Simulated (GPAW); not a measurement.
Crystal: SiO2.

```
Si O
1.0
     4.91656    0.00000    0.00000
    -2.45828    4.25786    0.00000
     0.00000    0.00000    5.43163
Si O
3 6
Cartesian
  2.3049 0.0000 3.6211
  1.3058 2.2618 0.0000
  -1.1524 1.9961 1.8105
  3.2409 0.6154 2.4561
  2.7632 2.4989 0.6455
  1.3708 1.1435 4.2666
  0.3049 1.7589 1.1650
  0.7826 3.6424 4.7861
  -1.0875 3.1144 2.9756
```

The cell comes from a database or a generator and needn't be the stable form of this composition.

Base run:

```yaml
Program: GPAW 26.7.0
Functional: PBE
Potentials_or_basis: GPAW PAW data sets (gpaw-data 1.2.1)
Cutoff: 800 eV
Basis: pw
k_mesh: 4 × 4 × 4
Occupations: fermi-dirac, width 0.05 eV
Spin: no spin polarisation
```

Its results: band gap on the k mesh 6.01 eV, indirect (least direct gap 6.30 eV).

Problem. After a change of settings the same cell gave: band gap on the k mesh 8.69 eV, indirect (least direct gap 8.90 eV). Which change was it?
A. functional from PBE to LDA; potentials or basis from GPAW PAW data sets (gpaw-data 1.2.1) to the program's PAW data sets (release 1.2.1) made for this functional
B. functional from PBE to TB-mBJ; potentials or basis from GPAW PAW data sets (gpaw-data 1.2.1) to GPAW PAW data sets for LDA (gpaw-data 1.2.1)
C. functional from PBE to r2SCAN

Solution. B.

Caveats: a model potential gives levels but no total energy (some runs).

Not every run made on this cell is shown here.

Wall time of the runs with 9 atoms in the input: PBE band structure, 6.8 min; LDA band structure, 6.8 min; TB-mBJ single point, 11 min; r2SCAN band structure, 19 min. They ran on one thread of Arm Neoverse V2. The times give a sense of scale, and aren't a controlled comparison. The hosts were shared with other jobs, which can slow a run.
